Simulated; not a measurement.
**Conduction electrons in LiHg (Pm-3m)**

```
Li Hg
1.0
     3.25915    0.00000    0.00000
     0.00000    3.25915    0.00000
     0.00000    0.00000    3.25915
Li Hg
1 1
Direct
  0.00000 0.00000 0.00000
  0.50000 0.50000 0.50000
```

Level of theory, where no other is named: PBEsol, all-electron LAPW, scalar-relativistic. k mesh 12×12×12, fine mesh 16×16×16, Fermi-Dirac smearing of 0.100 eV, basis error target 1 meV/atom. The cell was relaxed by PAW under this functional.

Levels and slopes are solved on a 16×16×16 mesh, and each state is taken as quadratic over its cell.

(1) What is the density of states at the Fermi level, and which bare Sommerfeld coefficient follows?

(2) What Drude plasma energy and σ/τ do the band velocities give?

(3) Which bands cross the Fermi level, and what do they carry?

(4) Map the plane k₃ = 1/2 of the mesh: how many bands lie under the Fermi level at each point, counted from the least on the plane?

(5) On PAW files the program sums the optical response inside the mesh cells, interband lines and its own Drude term. Where does ε₁ rise through zero (a sharp plasmon if ε₂ is small there), and how much light is reflected?

(6) What does PAW give for the same cell?

Results:

(1) N(E_F) = 0.298 states/eV/atom (both spins), so γ = (π²/3) k_B² N(E_F) = 0.703 mJ/(mol-atom K²) without electron-phonon or spin-fluctuation enhancement.

(2) (ħω_p,α)² = (e²/ε₀VN_k) Σ_nkσ (∂E/∂k_α)² δ(E − E_F) gives ħω_p = (8.45, 8.45, 8.45) eV along x, y, z, and σ/τ = ε₀ω_p² = 14.6×10²⁰ Ω⁻¹m⁻¹s⁻¹ along x. Weighted by the density of states, the mean Fermi speed is 1.23×10⁶ m/s; the surface has an area of 17.2 Å⁻² for each spin direction.

(3) 

```
band  filled part  N (states/eV/cell)  speed (10⁶ m/s)  5th to 95th percentile  area (Å⁻²)        filling
   1         0.99              0.0178             1.25            0.89 to 1.48       0.525    nearly full
   2         0.49               0.515             1.21            0.73 to 1.54        14.8  partly filled
   3         0.02              0.0639             1.31            0.77 to 1.60        1.98   nearly empty
```

(4) k₁ runs to the right and k₂ upwards, each from −½ to ½ with 0 in the middle (the axes needn't be at right angles):
```
0011122333221110
1111222222222111
1111222222222111
1122222222222221
3222222222222222
3222222222222222
3322222222222223
3322222222222223
3322222222222223
3222222222222222
3222222222222222
1122222222222221
1111222222222111
1111222222222111
0011122333221110
0011133333331110
```

(5) 

- Fine mesh: 16, 16, 16
- Window top: 30 eV
- Line width: 0.15 eV
- Drude damping: 0.03 eV
- ε₁ rises through zero at x: 5.96, 9.15 eV
- ε₂ there x: 1.69, 1.28
- Plasma energy (x, y, z): 8.337, 8.337, 8.337 eV
- Reflectivity at 1 eV, x-polarised: 0.9283
- Reflectivity at 2 eV, x-polarised: 0.7579
- Reflectivity at 3 eV, x-polarised: 0.8156

The plasma energy here is the program's own sum at the run's smearing; it differs from the value above by up to 1 %, through mesh and smearing.

(6) N(E_F) = 0.298 states/eV/atom and ħω_p,x = 8.45 eV.

Caveats: no spin-orbit coupling on heavy atoms; filled d bands lie too high at this level, so their transitions start too early; these sums move with the mesh, by several per cent and more for small sheets; frozen-core PAW files fitted under PBE, their cores solved anew for the functional of the run.

Time and hardware: of two timed runs behind this (PBEsol band structure; inputs of 2 atoms), the shorter needed 93 s of wall time and the longer 2.5 min, on one thread of Arm Neoverse V1. Launch command: `dft run input.yaml --threads 1 --pin off --max-ram 3072MiB --backend cpu --events-out ev --progress --plain --runs-dir out`. The hosts were shared, and the program was a development build.
